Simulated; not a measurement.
Crystal: MnCl2 (Scacchite).

```
Mn Cl
1.0
     1.84300    1.06406    5.82333
    -1.84300    1.06406    5.82333
     0.00000   -2.12811    5.82333
Mn Cl
1 2
Direct
  0.00000 0.00000 0.00000
  0.75000 0.75000 0.75000
  0.25000 0.25000 0.25000
```

Base run:

* Program: an electronic-structure code
* Functional: HSE06 form with a typed share of exact exchange
* Potentials or basis: built-in PAW
* Cutoff: 420 eV (not typed: the program's choice for these potentials)
* k mesh: 5 × 5 × 5
* Occupations: fermi-dirac, width 0.05 eV
* Spin: collinear spin, ferromagnetic start
* Starting moments: [4.0, 0.0, 0.0] μB

Its results: band gap on the k mesh 3.65 eV, indirect (least direct gap 3.73 eV); pressure -0.5 GPa; net moment 5.00 μB per cell; site moments Mn +4.52; Cl +0.08 μB; largest force 0.540 eV/Å.

After a change of settings the same cell gave: band gap on the k mesh 5.00 eV, indirect (least direct gap 5.09 eV); pressure -0.8 GPa; net moment 5.00 μB per cell; site moments Mn +4.54; Cl +0.08 μB; largest force 0.576 eV/Å. Which change was it?
A. screening (1/å) from 0.6 to 0.1
B. screening (1/å) from 0.6 to 0.15
C. screening (1/å) from 0.6 to 0.4
D. screening (1/å) from 0.6 to 0.3

A.

Caveats: the magnetic or orbital state may not be the lowest; odd divisions of the mesh miss points on the zone boundary, where band edges often lie, so the gap on the mesh can be too wide; the cell's inner coordinates are idealised or old, which leaves forces on the atoms; a cell with one magnetic atom can't hold antiferromagnetic order, which such compounds often take; the PAW data sets come from PBE, with cores solved anew for the run's functional, which leaves a small shift of forces and pressure; the thresholds are loose for stress.

Timing: 6 timed runs behind this (inputs of 3 atoms) took 48 s to 1.9 min of wall time each (median 1.8 min), on 2 threads of Intel Xeon 6975P-C (Granite Rapids). Launch command: `dft run input.yaml --threads 2 --pin off --max-ram 5632MiB --backend cpu --events-out ev --progress --plain --runs-dir out`. The hosts were shared with other jobs. The program was a development build.
